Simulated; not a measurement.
**TiRh, one cell by several methods**

```
CELL_PARAMETERS angstrom
3.04660 0.00000 0.00000
0.00000 3.04660 0.00000
0.00000 0.00000 3.41570
ATOMIC_POSITIONS crystal
Ti 0.50000 0.50000 0.50000
Rh 0.00000 0.00000 0.00000
```

Atom numbers follow the list: Ti1, Rh2.

The cell is COD entry 1523124, as deposited and not checked against the literature; nothing was relaxed. The listed cell was then made from it by scaling, straining or moving an atom.

Spin polarisation is left out, and whether a magnetic state lies lower isn't shown here.

Methods: DFT, PBE, PAW with the program's default frozen-core files, scalar-relativistic; DFT, PBE, all-electron LAPW, scalar-relativistic.

For PAW: a Γ-centred 11×11×10 k mesh, Fermi–Dirac smearing of 0.05 eV, cutoff 420 eV, no spin polarisation. LAPW targets a basis error of 1 meV/atom. The runs share mesh, smearing and spin set-up. Plane-wave (PAW) pressures include the program's estimate of the Pulay term.

Stress and pressure are positive in compression.

The change that made this cell: volume scaled by 1.06.

PAW results:

```json
{"quantity": "pressure (GPa)", "PAW": "-9.29"}
{"quantity": "stress xx (GPa)", "PAW": "-9.91"}
{"quantity": "stress zz (GPa)", "PAW": "-8.05"}
```

Q: What does full-potential LAPW give for the same quantities?

A: 
| quantity | LAPW |
| --- | --- |
| pressure (GPa) | -9.31 |
| stress xx (GPa) | -9.93 |
| stress zz (GPa) | -8.06 |

Cost: of two timed runs behind this (inputs of 2 atoms), the shorter took 4.5 s of wall time and the longer 24 s, on one thread (processor not recorded). The program was a development build.
